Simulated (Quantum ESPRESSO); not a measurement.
# GaAs (Imm2) in Quantum ESPRESSO: reference runs, part 2 of 2

Quantum ESPRESSO 7.5. Earlier steps stand in the parts before.

## (6) Single point, PBE, 19.37 Å³/atom

Contents of pw.in:

```
&CONTROL
  calculation = 'scf'
  prefix = 'pwscf'
  outdir = './tmp'
  pseudo_dir = './pseudo'
  tprnfor = .true.
  tstress = .true.
  disk_io = 'nowf'
/
&SYSTEM
  ibrav = 0
  nat = 2
  ntyp = 2
  ecutwfc = 70
  ecutrho = 560
  nbnd = 15
  occupations = 'smearing'
  smearing = 'fd'
  degauss = 0.00367493
/
&ELECTRONS
  conv_thr = 4d-10
  electron_maxstep = 120
  mixing_beta = 0.5
/
ATOMIC_SPECIES
As    74.9216 As.pbe-n-rrkjus_psl.0.2.UPF
Ga    69.7230 Ga.pbe-dn-kjpaw_psl.1.0.0.UPF
CELL_PARAMETERS angstrom
  -2.4780500000    2.6317040000    1.4848330000
   2.4780500000   -2.6317040000    1.4848330000
   2.4780500000    2.6317040000   -1.4848330000
ATOMIC_POSITIONS crystal
As     0.9524160000    0.9524160000    0.0000000000
Ga     0.6020630000    0.1020630000    0.5000000000
K_POINTS automatic
10 10 10 0 0 0
```

Potentials or basis: SSSP 1.3 efficiency PBE.

On the command line:

```
OMP_NUM_THREADS=1 mpirun -n 2 pw.x -nk 2 -in pw.in > pw.out
```

pw.out:

```text
This program is part of the open-source Quantum ESPRESSO suite
     for quantum simulation of materials; please cite
         "P. Giannozzi et al., J. Phys.:Condens. Matter 21 395502 (2009);
         "P. Giannozzi et al., J. Phys.:Condens. Matter 29 465901 (2017);
         "P. Giannozzi et al., J. Chem. Phys. 152 154105 (2020);
     in publications or presentations arising from this work. More details at

     file Ga.pbe-dn-kjpaw_psl.1.0.0.UPF: wavefunction(s)  4S renormalized
     Message from routine setup:
     using ibrav=0 with symmetry is DISCOURAGED, use correct ibrav instead

     K-points division:     npool     =       2
     Subspace diagonalization in iterative solution of the eigenvalue problem:
     a serial algorithm will be used

     G-vector sticks info
     --------------------
     sticks:   dense  smooth     PW     G-vecs:    dense   smooth      PW
     Sum        1703     851    293                58479    20673    4189

     Using Slab Decomposition

     bravais-lattice index     =            0
     lattice parameter (alat)  =       7.3848  a.u.
     unit-cell volume          =     261.3854 (a.u.)^3
     number of atoms/cell      =            2
     number of atomic types    =            2
     number of electrons       =        18.00
     number of Kohn-Sham states=           15
     kinetic-energy cutoff     =      70.0000  Ry
     charge density cutoff     =     560.0000  Ry
     scf convergence threshold =      4.0E-10
     mixing beta               =       0.5000
     number of iterations used =            8  plain     mixing
     Exchange-correlation= SLA  PW   PBX  PBC
                           (   1   4   3   4   0   0   0)

     celldm(1)=   7.384775  celldm(2)=   0.000000  celldm(3)=   0.000000
     celldm(4)=   0.000000  celldm(5)=   0.000000  celldm(6)=   0.000000

     crystal axes: (cart. coord. in units of alat)
               a(1) = (  -0.634120   0.673440   0.379961 )
               a(2) = (   0.634120  -0.673440   0.379961 )
               a(3) = (   0.634120   0.673440  -0.379961 )

     reciprocal axes: (cart. coord. in units 2 pi/alat)
               b(1) = (  0.000000  0.742457  1.315924 )
               b(2) = (  0.788494  0.000000  1.315924 )
               b(3) = (  0.788494  0.742457  0.000000 )

     PseudoPot. # 1 for As read from file:
     As.pbe-n-rrkjus_psl.0.2.UPF
     Pseudo is Ultrasoft + core correction, Zval =  5.0
     Generated using "atomic" code by A. Dal Corso  v.5.0.99 svn rev. 10869
     Using radial grid of 1209 points,  4 beta functions with:
                l(1) =   0
                l(2) =   0
                l(3) =   1
                l(4) =   1
     Q(r) pseudized with 0 coefficients

     PseudoPot. # 2 for Ga read from file:
     Ga.pbe-dn-kjpaw_psl.1.0.0.UPF
     Pseudo is Projector augmented-wave + core cor, Zval = 13.0
     Generated using "atomic" code by A. Dal Corso  v.5.1
     Shape of augmentation charge: PSQ
     Using radial grid of 1205 points,  6 beta functions with:
                l(1) =   0
                l(2) =   0
                l(3) =   1
                l(4) =   1
                l(5) =   2
                l(6) =   2
     Q(r) pseudized with 0 coefficients

     atomic species   valence    mass     pseudopotential
     As                5.00    74.92160     As( 1.00)
     Ga               13.00    69.72300     Ga( 1.00)

      4 Sym. Ops. (no inversion) found

   Cartesian axes

     site n.     atom                  positions (alat units)
         1        As     tau(   1) = (  -0.0000000  -0.0000000   0.7237622  )
         2        Ga     tau(   2) = (   0.0000000   0.6734396   0.0775600  )

     number of k points=   171  Fermi-Dirac smearing, width (Ry)=  0.0037

     Number of k-points >= 100: set verbosity='high' to print them.

     Dense  grid:    58479 G-vectors     FFT dimensions: (  60,  60,  60)

     Smooth grid:    20673 G-vectors     FFT dimensions: (  40,  40,  40)

     Initial potential from superposition of free atoms

     starting charge      17.9968, renormalised to      18.0000
     Starting wfcs are   13 randomized atomic wfcs +    2 random wfcs
     Checking if some PAW data can be deallocated...

     Self-consistent Calculation

     iteration #  1     ecut=    70.00 Ry     beta= 0.50
     Davidson diagonalization with overlap
     ethr =  1.00E-02,  avg # of iterations =  6.0

     Threshold (ethr) on eigenvalues was too large:
     Diagonalizing with lowered threshold

     Davidson diagonalization with overlap
     ethr =  1.04E-04,  avg # of iterations =  8.4

     total energy              =    -296.11927909 Ry
     estimated scf accuracy    <       0.01867614 Ry

     iteration #  2     ecut=    70.00 Ry     beta= 0.50
     Davidson diagonalization with overlap
     ethr =  1.04E-04,  avg # of iterations =  2.2

     total energy              =    -296.12335112 Ry
     estimated scf accuracy    <       0.00294521 Ry

     iteration #  3     ecut=    70.00 Ry     beta= 0.50
     Davidson diagonalization with overlap
     ethr =  1.64E-05,  avg # of iterations =  6.1

     total energy              =    -296.12465103 Ry
     estimated scf accuracy    <       0.00134044 Ry
[... 68 lines left out ...]
     total energy              =    -296.12491881 Ry
     estimated scf accuracy    <          4.8E-09 Ry

     iteration # 13     ecut=    70.00 Ry     beta= 0.50
     Davidson diagonalization with overlap
     ethr =  1.68E-11,  avg # of iterations =  1.0

     total energy              =    -296.12491881 Ry
     estimated scf accuracy    <          1.7E-09 Ry

     iteration # 14     ecut=    70.00 Ry     beta= 0.50
     Davidson diagonalization with overlap
     ethr =  9.52E-12,  avg # of iterations =  2.5

     End of self-consistent calculation

     Number of k-points >= 100: set verbosity='high' to print the bands.

     the Fermi energy is     8.8668 ev

!    total energy              =    -296.12491881 Ry
     estimated scf accuracy    <          4.6E-11 Ry
     smearing contrib. (-TS)   =      -0.00069155 Ry
     internal energy E=F+TS    =    -296.12422726 Ry

     The total energy is F=E-TS. E is the sum of the following terms:
     one-electron contribution =    -105.70270963 Ry
     hartree contribution      =      69.40691601 Ry
     xc contribution           =     -47.33187857 Ry
     ewald contribution        =    -101.31056602 Ry
     one-center paw contrib.   =    -111.18598904 Ry

     convergence has been achieved in  14 iterations

     Forces acting on atoms (cartesian axes, Ry/au):

     atom    1 type  1   force =     0.00000000    0.00000000   -0.00058411
     atom    2 type  2   force =    -0.00000000   -0.00000000    0.00058411

     Total force =     0.000826     Total SCF correction =     0.000000

     Computing stress (Cartesian axis) and pressure

          total   stress  (Ry/bohr**3)                   (kbar)     P=       -1.80
   0.00002922  -0.00000000  -0.00000000            4.30       -0.00       -0.00
  -0.00000000  -0.00006203  -0.00000000           -0.00       -9.13       -0.00
  -0.00000000  -0.00000000  -0.00000384           -0.00       -0.00       -0.56

=------------------------------------------------------------------------------=
   JOB DONE.
=------------------------------------------------------------------------------=
```

Hardware: 2 MPI ranks of Arm Neoverse V1, shared host.

What came out:

```
Free energy            : -4028.9848 eV
Pressure               : -0.2 GPa
Largest force          : 0.015 eV/Å
Band gap on the k mesh : none (metal or under the smearing width)
```

## (7) Single point, PBE, 19.75 Å³/atom

Edit pw.in of step 6 so:

```diff
@@ -29,5 +29,5 @@
 CELL_PARAMETERS angstrom
-  -2.4780500000    2.6317040000    1.4848330000
-   2.4780500000   -2.6317040000    1.4848330000
-   2.4780500000    2.6317040000   -1.4848330000
+  -2.4944614054    2.6491330112    1.4946666177
+   2.4944614054   -2.6491330112    1.4946666177
+   2.4944614054    2.6491330112   -1.4946666177
 ATOMIC_POSITIONS crystal
```

On the command line:

```
OMP_NUM_THREADS=1 mpirun -n 2 pw.x -nk 2 -in pw.in > pw.out
```

Results (log left out):

```
Free energy            : -4028.9814 eV
Pressure               : -1.4 GPa
Largest force          : 0.017 eV/Å
Band gap on the k mesh : none (metal or under the smearing width)
```

## (8) Single point, PBE, 20.14 Å³/atom

Edit pw.in of step 7 so:

```diff
@@ -29,5 +29,5 @@
 CELL_PARAMETERS angstrom
-  -2.4944614054    2.6491330112    1.4946666177
-   2.4944614054   -2.6491330112    1.4946666177
-   2.4944614054    2.6491330112   -1.4946666177
+  -2.5106596606    2.6663356557    1.5043725171
+   2.5106596606   -2.6663356557    1.5043725171
+   2.5106596606    2.6663356557   -1.5043725171
 ATOMIC_POSITIONS crystal
```

On the command line:

```
OMP_NUM_THREADS=1 mpirun -n 2 pw.x -nk 2 -in pw.in > pw.out
```

The run converged. Its results:

```
Free energy            : -4028.9725 eV
Pressure               : -2.5 GPa
Largest force          : 0.019 eV/Å
Band gap on the k mesh : none (metal or under the smearing width)
```

## (9) Single point, PBE, 20.53 Å³/atom

Edit pw.in of step 8 so:

```diff
@@ -29,5 +29,5 @@
 CELL_PARAMETERS angstrom
-  -2.5106596606    2.6663356557    1.5043725171
-   2.5106596606   -2.6663356557    1.5043725171
-   2.5106596606    2.6663356557   -1.5043725171
+  -2.5266515546    2.6833191432    1.5139547660
+   2.5266515546   -2.6833191432    1.5139547660
+   2.5266515546    2.6833191432   -1.5139547660
 ATOMIC_POSITIONS crystal
```

Potentials or basis: SSSP 1.3 efficiency PBE.

On the command line:

```
OMP_NUM_THREADS=1 mpirun -n 2 pw.x -nk 2 -in pw.in > pw.out
```

Results (log left out):

| Quantity | Value |
| --- | --- |
| Free energy | -4028.9585 eV |
| Pressure | -3.5 GPa |
| Largest force | 0.021 eV/Å |
| Band gap on the k mesh | none (metal or under the smearing width) |

## (10) Equation of state, PBE

Potentials or basis: SSSP 1.3 efficiency PBE.

No new run: the results of the series are fitted here.

Results:

```yaml
Equilibrium_volume: 19.35 Å³/atom
Bulk_modulus_at_fixed_shape_and_positions: 65 GPa
Pressure_derivative_of_the_bulk_modulus: 4.4
```

Energy against volume, from the lowest point:
```
volume (Å³/atom)  energy (meV/atom)
          18.205              15.24
          18.592               6.41
          18.979               1.46
          19.367               0.00
          19.754               1.68
          20.141               6.16
          20.529              13.14
```

Caveat: the cell was scaled at fixed shape and fractional positions, which overstates the stiffness of a crystal with free parameters, most of all of layers and chains.
